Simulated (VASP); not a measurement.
Set up this calculation in VASP 6.6.1, as the native input.

* Task: relaxation of cell and atoms
* Functional: PBEsol
* Potentials or basis: VASP PAW PBE potentials, release 64 (V_sv, Se)
* Cutoff: 520 eV
* k mesh: 12 × 12 × 6
* Occupations: gaussian, width 0.02 eV
* Spin: collinear spin, ferromagnetic start
* Starting moments: [1.0, 0.0, 0.0] μB
* Further INCAR settings: ALGO = Fast; EDIFF = 1e-07; IBRION = 2; EDIFFG = -0.002; NSW = 80; ISIF = 3

The structure of VSe2 lies in POSCAR:

```
VSe2                                    
1.0
    3.2814182963      0.0000000000      0.0000000000
   -1.6407091482      2.8417916054     -0.0000000000
   -0.0000000000     -0.0000000000      6.1472094903
  V               Se            
     1     2
Direct
     0.0000000000000000    0.0000000000000000    0.0000000000000000
     0.3333333300000021    0.6666666699999979    0.2554965297135658
     0.6666666699999979    0.3333333300000021    0.7445034702864344
```

These files were run (other wordings do the same):

INCAR

```
SYSTEM = VSe2
  PREC = Accurate
  ENCUT = 520
  EDIFF = 1E-7
  ISMEAR = 0
  SIGMA = 0.02
  LREAL = .False.
  LASPH = .True.
  NELM = 100
  ALGO = Fast
  ISIF = 3
  LWAVE = .False.
  LCHARG = .False.
  ISPIN = 2
  MAGMOM = 1 0 0
  LORBIT = 11
  LMAXMIX = 4
  GGA = PS
  IBRION = 2
  NSW = 80
  EDIFFG = -0.002
```

KPOINTS

```
regular mesh
0
Gamma
  12 12 6
  0 0 0
```

Potentials or basis: VASP PAW PBE potentials, release 64 (V_sv, Se).

The run is started by

```bash
$ cat potpaw_PBE.64/V_sv/POTCAR potpaw_PBE.64/Se/POTCAR > POTCAR
$ mpirun -np 1 vasp_std > vasp.out
```

It gave:

The relaxed volume is 19.10 Å³/atom and the relaxed cell is a = 3.281 Å, b = 3.281 Å, c = 6.147 Å, α = 90.00°, β = 90.00°, γ = 120.00°. The space group after relaxing (to 0.05 Å) is P-3m1 (No. 164), the energy gained by relaxing is 0.0 meV/atom and the ionic steps are 2. The pressure after relaxing is 0.0 GPa and the band gap on the k mesh is none (metal or under the smearing width). The net moment is 0.38 μB per cell. The site moments are V +0.37; Se -0.01 μB and the valence electrons inside the program's atomic spheres are V 11.56; Se 3.85.

Caveat: the PAW data sets were made with another functional, which shifts forces and pressure a little; this functional lacks dispersion, which binds the layers, so the pressure and a relaxed spacing across them are unreliable.

It took 94 s on 1 thread of Intel(R) Xeon(R) 6975P-C (Granite Rapids) (shared host), peak memory 0.3 GiB.
